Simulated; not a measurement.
Zr2Cu from LDA upwards

The starting cell is an entry of the Crystallography Open Database (1962):

```xyz
3
Lattice="-1.6102 1.6102 5.5916 1.6102 -1.6102 5.5916 1.6102 1.6102 -5.5916" Properties=species:S:1:pos:R:3 pbc="T T T"
Zr    0.0000    0.0000    3.8023
Zr    0.0000    0.0000    7.3809
Cu    0.0000    0.0000    0.0000
```

Atoms and cell were relaxed at zero pressure with plane-wave PAW DFT (one set of PAW datasets, made under PBE, for all functionals; 420 eV; 10×10×10 Γ-centred mesh, fermi-dirac occupations of width 0.100 eV; no spin polarisation, no spin-orbit coupling, no dispersion correction), keeping the symmetry (I4/mmm, No. 139).

Task: How do the functionals compare with each other and with the entry?

Result: The relaxed conventional cells:

```csv
functional,a (Å),c (Å),volume (Å³/atom),formation energy (eV/atom)
LDA,3.156,10.943,18.16,-0.135
PBEsol,3.186,11.058,18.71,-0.137
PBE,3.230,11.215,19.51,-0.145
the entry,3.220,11.183,19.33,–
```

LDA gives the smallest volume and PBE the largest, 7.4 % more, the usual order, since LDA overbinds and PBE's gradient terms loosen the lattice. Against the entry's volume: LDA -6.0 %, PBEsol -3.2 %, PBE +0.9 %. No verdict is drawn from this: the entry is old or was flagged in a check, so the entry may be off as well as the functionals. The formation energies span 0.01 eV an atom, lowest under PBE.

Caveats: each relaxation keeps the start's symmetry, so a distorted cell may lie lower; computed cells are at 0 K with fixed nuclei, while the entry holds thermal expansion, often some tenths of a per cent in volume and more in soft crystals; formation energies are at zero smearing against the elements' usual phases under the same functional, gases as free molecules, uncorrected.

Timing: 4 timed runs behind this (inputs of 3 atoms) took 10 to 13 s of wall time each, on 2 threads of AMD EPYC 9R45 (Zen 5). Launch command: `dft run input.yaml --threads 2 --pin off --max-ram 5632MiB --backend cpu --events-out ev --progress --plain --runs-dir out`. The hosts were shared with other jobs. The program was a development build.
